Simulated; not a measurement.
Sb₂Au (Fm-3m)

Method: DFT r2SCAN, scalar-relativistic, plane waves, PAW.

Cutoff 500 eV; k points 10×10×10 on the computed 3-atom cell (Γ-centred); Gaussian smearing, width 0.10 eV; no spin polarisation.

The structure is relaxed at this level of theory with its symmetry kept. Whether it is the stable form of this composition wasn't checked.

```yaml
crystal:
  lattice:
    - [0.00000, 3.41873, 3.41873]
    - [3.41873, 0.00000, 3.41873]
    - [3.41873, 3.41873, 0.00000]
  atoms:
    - { symbol: Sb, position: [0.25000, 0.25000, 0.25000] }
    - { symbol: Sb, position: [0.75000, 0.75000, 0.75000] }
    - { symbol: Au, position: [0.00000, 0.00000, 0.00000] }
```

| Property | Result |
| --- | --- |
| Space group | Fm-3m (No. 225) |
| Volume per atom | 26.64 Å³ |
| Formation energy from the elements' standard states (uncorrected) | +0.163 eV/atom |
| Generalised Kohn–Sham band gap | none (metal) |
| Density of states at the Fermi level | 0.92 states/eV per cell |
| Löwdin character within 0.5 eV of the Fermi level | Sb 5p 76 %, Au 5d 12 %, Sb 5s 7 % |
| Bulk modulus | 78 GPa |
| Its pressure derivative | 5.0 |
| Bader charges (e) | Sb (2 in the cell) 0.30, Au (1 in the cell) -0.61 |

Spin-orbit coupling is left out, which matters for the bands of heavy elements.

Time and hardware: 7 of the runs behind this needed 8 to 56 s of wall time each (median 16 s), on one thread of Arm Neoverse V1 (where recorded). Among them: r2SCAN single point (4 runs), 15 to 56 s each; r2SCAN cell relaxation, 32 s. The times give a sense of scale, and aren't a controlled comparison. Some hosts were shared, and the program was a development build.
